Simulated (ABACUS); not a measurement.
**TiAu: equation of state with LDA**

The system is TiAu.

```
Au Ti
1.0
     2.98648    0.00000    0.00000
    -1.49324    2.58636    0.00000
     0.00000    0.00000    4.55402
Au Ti
1 1
Direct
  0.33333 0.66667 0.50000
  0.00000 0.00000 0.00000
```

Measurements of this composition are mostly on another form, of space group No. 51.

```
Program                                       : ABACUS 3.10.1
Task                                          : equation of state
Functional                                    : LDA
Potentials or basis                           : SG15 ONCV 1.2 PBE
Cutoff                                        : 1143 eV
Density cutoff                                : 4572 eV
Basis                                         : plane waves
k mesh                                        : 7 × 7 × 4
Occupations                                   : fermi-dirac, width 0.05 eV
Spin                                          : no spin polarisation
Radial cutoff of the potentials (pseudo_rcut) : 7 bohr
SCF threshold on the density                  : 1e-08
Max SCF steps                                 : 100
Eigensolver                                   : dav
Mixing                                        : broyden
Mixing share                                  : 0.7
Symmetry key                                  : 1
```

```yaml
Equilibrium_volume: "16.24 Å³/atom (rough: see the caveat)"
Bulk_modulus_at_fixed_shape_and_positions: 167 GPa (rough)
```

Energy against volume, from the lowest point:
```tsv
volume (Å³/atom)	energy (meV/atom)
16.533	0.00
17.236	25.66
17.940	73.41
18.643	138.17
```

All runs of the series together: 33 s on 4 threads of Intel(R) Xeon(R) Platinum 8488C (Sapphire Rapids), with other jobs on the host.

Caveat: the minimum lies near or beyond the end of the volumes run; the cell was scaled at fixed shape and fractional positions, which overstates the stiffness of a crystal with free parameters, most of all of layers and chains; the potentials were made for another functional, which shifts forces and pressure. Spin-orbit coupling is left out, which matters for the levels of Au.
